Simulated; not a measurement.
# ZnCdS$_{2}$: distorted cells

Level of theory: DFT PBE, scalar-relativistic, plane waves, PAW.

Cutoff 420 eV; k points 8×8×6 on the computed 4-atom cell (Γ-centred); Gaussian smearing, width 0.02 eV; no spin polarisation.

Reference cell:

```yaml
crystal:
  lattice:
    - [3.95435, 0.00000, 0.00000]
    - [0.00000, 3.95435, 0.00000]
    - [0.00000, 0.00000, 5.71912]
  atoms:
    - { symbol: Zn, position: [0.00000, 0.00000, 0.50000] }
    - { symbol: Cd, position: [0.50000, 0.50000, 0.00000] }
    - { symbol: S, position: [0.50000, 0.00000, 0.27642] }
    - { symbol: S, position: [0.00000, 0.50000, 0.72358] }
```

Each variant moves atoms of this cell by the vectors given, if any (Å), and then applies a symmetric strain (tensor components, Cartesian axes). The reference cell isn't relaxed at this level. Energies are per atom at zero smearing, counted from the lowest variant. Pressure is positive in compression.

1. strain (xx yy zz yz xz xy, %) -1.57 -1.62 -2.35 0.04 0.30 0.23; moves: Zn1 (-0.018, -0.069, 0.098); Cd2 (0.125, -0.020, -0.106); S3 (-0.104, -0.069, -0.057); S4 (-0.003, 0.158, 0.065)
2. strain (xx yy zz yz xz xy, %) 0.77 0.77 9.77 0.00 0.00 0.00; moves: S3 (0.000, 0.000, -0.042); S4 (0.000, 0.000, 0.042)
3. strain (xx yy zz yz xz xy, %) -4.93 -4.93 -0.03 -2.36 2.36 -6.00; moves: Zn1 (-0.157, -0.157, 0.000); Cd2 (-0.169, -0.169, 0.000); S3 (0.208, 0.118, -0.121); S4 (0.118, 0.208, 0.121)
4. strain (xx yy zz yz xz xy, %) -0.10 -0.10 8.90 0.00 0.00 0.00; moves: S3 (0.000, 0.000, -0.141); S4 (0.000, 0.000, 0.141)
5. strain (xx yy zz yz xz xy, %) 0.24 9.55 0.86 0.00 -4.79 0.00; moves: Zn1 (0.036, 0.000, -0.008); Cd2 (0.088, 0.000, -0.020); S3 (-0.158, 0.000, 0.059); S4 (0.035, 0.000, -0.031)
6. strain (xx yy zz yz xz xy, %) -2.50 -2.50 6.50 0.00 0.00 0.00; moves: S3 (0.000, 0.000, -0.212); S4 (0.000, 0.000, 0.212)

| result | ΔE (meV/atom) | P (GPa) | largest force (eV/Å) | gap on mesh (eV) |
| --- | --- | --- | --- | --- |
| A | 50.2 | -2.97 | 1.27 | 1.01 |
| B | 89.7 | 2.71 | 2.29 | 1.19 |
| C | 24.8 | -2.52 | 1.20 | 1.05 |
| D | 0.0 | -4.33 | 0.23 | 0.98 |
| E | 213.2 | 11.42 | 1.83 | 1.65 |
| F | 107.2 | 8.27 | 2.40 | 1.62 |

(1) Which variant gave which result?

Answers

(1) A is 5, B is 6, C is 4, D is 2, E is 3, F is 1. The pressure falls as the cell grows: from the smallest volume to the largest the variants are 3, 1, 6, 4, 5, 2.

Run times: 6 timed runs behind this (PBE single point; inputs of 4 atoms) took 22 to 64 s of wall time each (median 32 s), on one thread (processor not recorded). Launch command: `dft run input.yaml --threads 1 --pin off --max-ram 1331MiB --backend cpu --events-out ev --progress --plain --runs-dir out`. The program was a development build.
